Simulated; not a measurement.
# Si2N2O: forces, levels, charges and fields

Aim: for Si2N2O, a database entry, slightly rescaled, find its forces and stress, its levels, and how its atoms share the electrons. The atoms and the cell stay fixed.

Computed, not measured: unnamed code, DFT, r2SCAN, no spin polarisation, plane waves, PAW.

### Step 1. Geometry

It takes space group Cmc2_1 (No. 36, orthorhombic). The conventional cell has a = 8.822 Å, b = 5.483 Å, c = 4.839 Å, α = 90.00°, β = 90.00°, γ = 90.00°. Si (site symmetry 1) is surrounded by 1 O at 1.64 Å and 3 N at 1.66 to 1.76 Å. Around O (site symmetry m) lie 2 Si at 1.64 Å. N (site symmetry 1) has 3 Si at 1.66 to 1.76 Å as nearest neighbours.

Structure file:

```
CELL_PARAMETERS angstrom
4.41098 2.74172 0.00000
4.41098 -2.74172 0.00000
0.00000 0.00000 -4.83897
ATOMIC_POSITIONS crystal
Si 0.33000 0.03200 0.72900
Si 0.67000 0.96800 0.22900
Si 0.96800 0.67000 0.72900
Si 0.03200 0.33000 0.22900
O 0.20400 0.79600 0.77000
O 0.79600 0.20400 0.27000
N 0.34650 0.09310 0.37400
N 0.65350 0.90690 0.87400
N 0.90690 0.65350 0.37400
N 0.09310 0.34650 0.87400
```

It is a restart: the density comes from an earlier run on this cell.

### Step 2. Self-consistent run

The input, input.yaml:

```yaml
crystal:
  lattice:
    - [4.410984, 2.741721, 0.0]
    - [4.410984, -2.741721, 0.0]
    - [0.0, 0.0, -4.838974]
  atoms:
    - { symbol: Si, position: [0.33, 0.032, 0.729] }
    - { symbol: Si, position: [0.67, 0.968, 0.229] }
    - { symbol: Si, position: [0.968, 0.67, 0.729] }
    - { symbol: Si, position: [0.032, 0.33, 0.229] }
    - { symbol: O, position: [0.204, 0.796, 0.77] }
    - { symbol: O, position: [0.796, 0.204, 0.27] }
    - { symbol: "N", position: [0.3465, 0.0931, 0.374] }
    - { symbol: "N", position: [0.6535, 0.9069, 0.874] }
    - { symbol: "N", position: [0.9069, 0.6535, 0.374] }
    - { symbol: "N", position: [0.0931, 0.3465, 0.874] }
  symmetry: { tolerance: 0.0003 }
kpoints:
  mp_grid: { grid: [6, 6, 5], shift: [0, 0, 0] }
  band_path:
    path:
      - [0.0, 0.0, 0.0]
      - [0.5, 0.5, 0.0]
      - [0.65341369, 0.34658631, 0.0]
      - [0.34658631, -0.34658631, 0.0]
      - [0.0, 0.0, 0.0]
      - [0.0, 0.0, -0.5]
      - [0.34658631, -0.34658631, -0.5]
      - [0.65341369, 0.34658631, -0.5]
      - [0.5, 0.5, -0.5]
      - [0.5, 0.5, 0.0]
      - [0.0, 0.0, 0.0]
    npoints: 6
magnetization:
  spin_polarized: false
scf:
  occupations: { method: fermi_dirac, width: 0.034 }
  lower_state_search: "off"
  max_iter: 200
hamiltonian:
  pseudopotentials: { kind: paw }
  xc: r2scan
basis:
  ecutwfc: 500
  fft_grid_basis: typed
output:
  forces: true
  stress: true
  eigenvalues: true
  bader: true
  populations: true
  elf: true
  write_potential: true
  volumetric_format: npy
  dos:
    e_range: [-12, 8]
    de: 0.05
    projected: { site_lists: { "N": ["N"], O: [O], Si: [Si] } }
checkpoint:
  read: saved_state
```

The log of the run:

```text
Warning: RAYON_NUM_THREADS=1 ignored (pool sized by the plan → 1); use --threads N
Engine: dft, aarch64-unknown-linux-gnu
Pseudopotentials: kind: paw
Pseudopotential: Si, paw, valence charge 4, recommended cutoff 500 eV (meta_gga), Si.paw
Pseudopotential: O, paw, valence charge 6, recommended cutoff 500 eV (meta_gga), O.paw
Pseudopotential: N, paw, valence charge 5, recommended cutoff 500 eV (meta_gga), N.paw
Functional definition: r2SCAN
  parameter k0 = 0.174
  parameter k1 = 0.065
  parameter a1 = 4.9479
  exchange = r2scan_x(k0 = k0, k1 = k1, a1 = a1)
  correlation = r2scan_c
Crystal: 10 atoms, lattice volume = 117.042 Å³
Basis set: ecut = 500 eV, 2933 PW (Γ), exchange–correlation on 160×160×144 points (64 copies of the dense FFT grid, shifted against one another)
Bands: 34, of which v1, the nominal top of the filled ones, is band 24 counted from 1 (23 counted from 0)
Symmetry: 4 space group operations
Space group: Cmc21 (ITA 36), of the structure as read, at distance tolerance 1.5e-3 Å
k-points: 39 of 180 (time reversal used)
Non-local potential: Si, projectors of the file, l = 0: 2, l = 1: 2, l = 2: 2
Non-local potential: O, projectors of the file, l = 0: 2, l = 1: 2, l = 2: 1
Non-local potential: N, projectors of the file, l = 0: 2, l = 1: 2, l = 2: 1
PAW form: soft (Blöchl's): semilocal exchange-correlation on the pseudo side does not see the compensation charge
PAW frozen core: Si, regenerated for the run's functional (the file was generated under x = pbe(κ = 0.804, μ = 0.2195149727645171), c = pbe(β = 0.06672455060314922))
PAW frozen core: O, regenerated for the run's functional (the file was generated under x = pbe(κ = 0.804, μ = 0.2195149727645171), c = pbe(β = 0.06672455060314922))
PAW frozen core: N, regenerated for the run's functional (the file was generated under x = pbe(κ = 0.804, μ = 0.2195149727645171), c = pbe(β = 0.06672455060314922))
PAW one-centre angular grid: Si, 302 points (default); XC on 160 Gauss nodes
PAW one-centre angular grid: O, 302 points (default); XC on 160 Gauss nodes
PAW one-centre angular grid: N, 302 points (default); XC on 160 Gauss nodes
Initial density: read from a saved state, or passed on in memory by an earlier SCF of this step, an earlier step, the calling program or the single point that the run made first
Initial wavefunctions: pseudopotential atomic-orbital guess
Functional: x = r2scan, c = r2scan; τ floored in thin density (d = 2e-4 eV/Å³)
iter 1 solved again at ethr=3.66e-7 eV; its pass at ethr=3.10e-3 eV (dr2=1.76e-4 eV) is discarded
SCF iter   1: F=-5245.505326 eV  HF=-5245.503300 eV  |F-HF|=2.03e-3  |Δ(HF+E_count)|=         —  Δρ=5.69e-4  dr2=6.24e-5  dr2_τ=4.29e-4  ethr=3.66e-7  ⟨swp⟩=3.6  Hψ=11154  notcnv=0
preconditioner: auto → Resta (q_TF=auto, 2.352 Å⁻¹)  ε∞=3.1  [insulator: Δε(μ)=5.743 eV  Ē_g=16.238 eV  σ=0.034 eV  W_gap=1.00  n_scr=22 (ndim 8)  ℏωp=23.8 eV  f_vac=0.101  D(μ)=0.00/eV (n_scr^D=0)  ε∞_Penn≈3.1]
SCF iter   2: F=-5245.505377 eV  HF=-5245.505186 eV  |F-HF|=1.91e-4  |Δ(HF+E_count)|=   1.89e-3  Δρ=2.92e-4  dr2=1.67e-5  dr2_τ=4.41e-5  ethr=1.30e-7  ⟨swp⟩=2.0  Hψ=2650  notcnv=0
SCF iter   3: F=-5245.505381 eV  HF=-5245.505378 eV  |F-HF|=3.01e-6  |Δ(HF+E_count)|=   1.92e-4  Δρ=6.09e-5  dr2=2.92e-6  dr2_τ=1.25e-6  ethr=3.48e-8  ⟨swp⟩=2.0  Hψ=2262  notcnv=0
SCF iter   4: F=-5245.505382 eV  HF=-5245.505381 eV  |F-HF|=8.14e-7  |Δ(HF+E_count)|=   3.55e-6  Δρ=1.91e-5  dr2=1.33e-7  dr2_τ=1.77e-7  ethr=6.08e-9  ⟨swp⟩=2.0  Hψ=2251  notcnv=0
SCF iter   5: F=-5245.505382 eV  HF=-5245.505382 eV  |F-HF|=3.33e-8  |Δ(HF+E_count)|=   8.11e-7  Δρ=2.85e-6  dr2=6.41e-9  dr2_τ=2.17e-9  ethr=2.08e-10  ⟨swp⟩=11.1  Hψ=9391  notcnv=0
SCF 1 converged in 5 iterations: F = -5245.505382 eV  dr2 = 6.41e-9
NSCF: frozen V_eff on 61 k-points
SCF converged after 5 iterations
Free energy (F): -5245.505382 eV
Harris-Foulkes:  -5245.505382 eV  (|F-HF|=3.33e-8)
Internal energy: -5245.505382 eV  (E = F + TS)
E sigma→0 (E₀):  -5245.505382 eV
Fermi energy:    8.141832 eV
--- Per-component energies (eV) ---
  E_band       = -106.863165
  E_kinetic    = 1089.970446
  E_local      = -2274.263465  (includes V_loc(G=0)·N_el)
  E_nonlocal   = 369.276475
  E_hartree    = 801.228308
  E_xc         = -603.515364
  E_vxc        = -768.386089  (∫ρ·V_xc dr)
  E_paw        = -2919.241869  (= ΣΔE_a)
  E_vpaw       = -169.801783  (= ΣTr[D̂ρ^β])
  E_aug_tail   = 0.002265  (compensation charges beyond the density's cutoff)
  E_vtau       = 43.880310  (kinetic-family band-sum trace: ∫τ·v_τ [+ j·A + Jᵃ·Aᵃ] dr)
  E_ewald      = -1708.474307
  E_core_change = -0.487872  (= ΣΔE_core)
  E_smearing   = -0.000000  (= −TS)
  E_closure    = -0.000000  (closes the sum)
  Σ components = -5245.505382   (vs F -5245.505382, Δ=0.00e0)
--- Forces (eV/Å), atoms counted from 1 ---
  atom   1  Si    -1.58369428    -0.40194240     1.37437437
  atom   2  Si     1.58369428     0.40194240     1.37437437
  atom   3  Si     1.58369428    -0.40194240     1.37437437
  atom   4  Si    -1.58369428     0.40194240     1.37437437
  atom   5  O      0.00000000    -0.04221998    -0.04496571
  atom   6  O      0.00000000     0.04221998    -0.04496571
  atom   7  N     -0.50761734    -0.49250534    -1.35188182
  atom   8  N      0.50761734     0.49250534    -1.35188182
  atom   9  N      0.50761734    -0.49250534    -1.35188182
  atom  10  N     -0.50761734     0.49250534    -1.35188182
  max |Σ_I F_I| component: 3.88e-5 eV/Å
--- Stress (GPa, compression-positive) ---
        0.887296       0.000000       0.000000
        0.000000      10.615933       0.000000
        0.000000       0.000000       0.989819
  P = ⅓ Tr σ = 4.1643 GPa (41.643 kbar)
--- Band table (eV; the first three rows and the last of 39) ---
  k-point 0: bands = ["-15.0090", "-14.4451", "-12.0227", "-10.2404", "-10.1786", "-10.0953", "-4.1307", "-3.7454", "-3.2928", "-1.2253", "-0.5171", "-0.4807", "0.0362", "0.5958", "0.9950", "1.9852", "2.3808", "2.9280", "3.1678", "3.3660", "3.6109", "4.0636", "4.4578", "5.2555", "10.9941", "12.5555", "12.5892", "13.6379", "13.8985", "14.4897", "14.9106", "14.9170", "14.9721", "15.7335"]
  k-point 1: bands = ["-14.9455", "-14.4885", "-11.9116", "-10.3992", "-10.2009", "-10.1500", "-4.3129", "-4.0648", "-2.6849", "-1.2611", "-0.5685", "-0.4335", "0.5176", "0.7703", "1.0572", "1.7757", "2.4051", "2.9755", "3.0733", "3.2212", "3.3337", "3.9879", "4.5990", "5.2286", "11.5035", "12.6099", "13.0876", "13.3278", "13.4854", "13.5257", "13.5823", "15.1521", "15.3020", "15.7452"]
  k-point 2: bands = ["-14.7879", "-14.6129", "-11.5716", "-11.0185", "-10.1282", "-10.1082", "-4.5753", "-4.5054", "-1.2363", "-1.1284", "-0.8343", "-0.2691", "0.3868", "0.7870", "1.3256", "1.5838", "2.3402", "2.3838", "3.1605", "3.2769", "3.4822", "3.8128", "4.9123", "5.1534", "12.0170", "12.0200", "12.5423", "12.5959", "12.8758", "13.2794", "14.6022", "14.8670", "15.0813", "16.1762"]
  k-point 38: bands = ["-14.5763", "-14.5136", "-12.0917", "-11.3393", "-10.1310", "-10.0965", "-3.2533", "-3.2249", "-2.5418", "-2.0038", "-0.3213", "0.4132", "0.4733", "0.7435", "1.2674", "1.3977", "2.1235", "2.1663", "2.7325", "2.9457", "3.5335", "3.8833", "4.4777", "4.4941", "12.1833", "12.3278", "13.0641", "13.1119", "13.7012", "14.0300", "14.1052", "14.4390", "16.2881", "16.4274"]
--- Löwdin populations: 10 sites ---
  site symbol       q [e]
     0     Si      2.3721
     1     Si      2.3721
     2     Si      2.3721
     3     Si      2.3721
     4      O      6.8243
     5      O      6.8243
     6      N      6.0410
     7      N      6.0410
     8      N      6.0410
     9      N      6.0410
  spilling = 0.014561 (of n_electrons = 48.000000)
--- Bader charges: 10 sites ---
  site symbol  charge [e]  shift [e]
     0     Si      3.2628     0.0123
     1     Si      3.2628     0.0123
     2     Si      3.2628     0.0123
     3     Si      3.2628     0.0123
     4      O     -1.6935     0.0052
     5      O     -1.6935     0.0052
     6      N     -2.4160     0.0097
     7      N     -2.4160     0.0097
     8      N     -2.4160     0.0097
     9      N     -2.4160     0.0097
  estimated error of the sums over rays = 4.9e-4 e
```

Run time: 2.4 min. Hardware: 1 thread of an Arm CPU, shared host; peak memory 0.62 GiB.

### Step 3. How far from equilibrium

The largest forces, with each atom's nearest neighbour:

```
atom  force (eV/Å)  nearest  distance (Å)     direction
 Si1         2.135       O5          1.64    towards it
 Si2         2.135       O6          1.64    towards it
 Si3         2.135       O5          1.64    towards it
 Si4         2.135       O6          1.64    towards it
  N7         1.526      Si2          1.66  away from it
  N8         1.526      Si1          1.66  away from it
  N9         1.526      Si4          1.66  away from it
 N10         1.526      Si3          1.66  away from it
```

Principal stresses (compression positive): 0.89, 0.99, 10.62 GPa; their mean, the pressure, is 4.16 GPa.

### Step 4. Bands along the path

Levels near the valence-band top on the mesh at the path's corners (eV):

```
point  band 22  band 23  band 24  band 25  band 26  band 27
    Γ    -1.19    -0.80     0.00     5.74     7.30     7.33
    Y    -1.06    -0.61    -0.43     7.23     7.47     7.77
   F0    -1.27    -0.74    -0.66     7.44     7.79     8.16
   Δ0    -1.27    -0.74    -0.66     7.44     7.79     8.16
    Γ    -1.19    -0.80     0.00     5.74     7.30     7.33
    Z    -1.59    -0.20    -0.20     6.54     6.54     7.41
   B0    -1.31    -1.19    -1.19     7.37     7.37     7.94
   G0    -1.31    -1.19    -1.19     7.37     7.37     7.94
    T    -1.56    -0.79    -0.79     6.82     6.82     7.92
    Y    -1.06    -0.61    -0.43     7.23     7.47     7.77
    Γ    -1.19    -0.80     0.00     5.74     7.30     7.33
```

The same bands between the corners:

```
distance (1/Å)  band 24  band 25
          0.00     0.00     5.74
          0.24    -0.12     6.17
          0.47    -0.34     6.88
          0.71    -0.43     7.23
          0.83    -0.45     7.27
          0.95    -0.53     7.37
          1.06    -0.66     7.44
          1.34    -0.49     7.61
          1.62    -0.49     7.61
          1.90    -0.66     7.44
          2.17    -0.34     7.23
          2.43    -0.09     6.22
          2.70     0.00     5.74
          2.91    -0.02     6.11
          3.13    -0.06     6.93
          3.35    -0.20     6.54
          3.61    -0.38     6.89
          3.88    -0.84     7.50
          4.14    -1.19     7.37
          4.42    -0.80     7.60
          4.70    -0.80     7.60
          4.98    -1.19     7.37
          5.10    -1.00     7.09
          5.21    -0.85     6.89
          5.33    -0.79     6.82
          5.55    -0.73     7.15
          5.76    -0.57     7.36
          5.98    -0.43     7.23
          6.22    -0.34     6.88
          6.45    -0.12     6.17
          6.69     0.00     5.74
```

### Step 5. Total and projected density of states

States per cell by energy window, from dos.tsv and pdos.tsv (tetrahedra; eV from the Fermi level):

```
 from     to  total   N p   O p  Si s  Si p
-11.0  -10.0   1.94  0.91  0.36  0.27  0.27
-10.0   -9.0   3.00  1.42  0.64  0.16  0.65
 -9.0   -8.0   3.79  1.92  0.81  0.12  0.82
 -8.0   -7.0   4.54  2.60  0.83  0.10  0.87
 -7.0   -6.0   4.02  2.20  1.08  0.04  0.54
 -6.0   -5.0   5.90  2.20  3.14  0.02  0.29
 -5.0   -4.0   4.97  2.91  1.65  0.01  0.21
 -4.0   -3.0   3.99  2.96  0.77  0.01  0.11
 -3.0   -2.0   0.13  0.09  0.03  0.00  0.00
 -2.0   -1.0   0.00  0.00  0.00  0.00  0.00
 -1.0    0.0   0.00  0.00  0.00  0.00  0.00
  0.0    1.0   0.00  0.00  0.00  0.00  0.00
  1.0    2.0   0.00  0.00  0.00  0.00  0.00
  2.0    3.0   0.00  0.00  0.00  0.00  0.00
  3.0    4.0   0.58  0.01  0.01  0.11  0.20
  4.0    5.0   5.59  0.26  0.14  0.47  2.75
  5.0    6.0   4.81  0.33  0.15  0.39  2.20
  6.0    7.0   4.43  0.42  0.13  0.37  1.94
```

On the mesh the valence top lies at -2.89 eV and the conduction bottom at 2.85 eV on this scale.

### Step 6. How the electrons are shared

Gathered by element (positive charge: electrons given up): Löwdin charges also hold the electrons that the projection spills.

```
element  atoms  Bader charge (e)  Bader volume (Å³)  Löwdin charge (e)
     Si      4             +3.26                3.0              +1.63
      O      2             -1.69               17.8              -0.83
      N      4             -2.42               17.2              -1.04
```

Löwdin charges rest on a small set of atomic orbitals that misses 1.5 % of the electrons, so they need not add up to the cell's charge and can differ from Bader's even in sign.

### Step 7. Maps of the fields

Maps in the plane spanned by a and b at height 0.229 along c (axes of the input's cell), one cell: a runs left to right (16 points from zero), b bottom to top (16 points), 64° apart. These are the smooth PAW fields, not the true ones near the nuclei.

Valence density. Ten steps from '0' (0.01 e/Å³) to '9' (6.75 e/Å³), finer at the low end (step k begins (100^(k/10) - 1)/99 of the way up):
```
1101123443212332
1000012233333432
2100000112334543
3100000001234554
4210000000124565
5320000000013456
5421000000012355
5431000000112345
4332100001223333
1233210012345442
1133321112477754
3234443223579975
4345554333479986
4334565543457886
3223456553245665
2112345554113443
```

ELF. Ten even steps from '0' (0.00) to '9' (0.85):
```
1001578884140122
0000146653113541
3100002221247997
7510000000158999
9740000000147889
9862000000026889
9862000000003799
9852000001101389
4431000015653223
2112110016898730
1414542005999994
2037876313897799
7159988732797489
7249988982399889
6217999993049998
4103799994212776
```

Atoms within 0.2 Å of the plane, in fractions of a and b: Si at (0.67, 0.97), Si at (0.03, 0.33), O at (0.80, 0.20).

Scans along the contacts give these minima of the density:

```
contact  length (Å)  minimum at (fraction)  density (e/Å³)  ELF
 Si1–O5       1.637             none clear               –    –
 Si1–N8       1.665             none clear               –    –
```

```
fraction  Si1–O5  Si1–N8
     0.2   0.159   0.194
     0.3   0.381   0.461
     0.4    0.72   0.824
     0.5    1.19    1.25
     0.6    1.98    1.82
     0.7    3.48    2.71
     0.8    5.45    3.55
```

(Smooth valence density in e/Å³ at fractions of each contact.)

### Step 8. Summary of results

| quantity | value |
| --- | --- |
| largest force | 2.135 eV/Å on Si |
| pressure | 4.2 GPa |
| formation energy (elements from separate runs) | -1.80 eV/atom |
| gap (mesh and path) | 5.74 eV, direct |
| Bader charges | Si +3.26, O -1.69, N -2.42 e |

What this shows: It is gapped: 5.74 eV, direct at the points sampled. A semilocal functional usually gives too small a gap. Forces reach 2.1 eV/Å, so the geometry is far from rest and the levels are not those of the relaxed cell. Set against separate runs on the elements (Si diamond, O2 molecule, N2 molecule), it forms at -1.80 eV per atom, so it holds against falling apart into elements. Si loses most charge (+3.26 e on average) and N gains most (-2.42 e). Si feels the largest force, 2.14 eV/Å, so the positions are not relaxed.
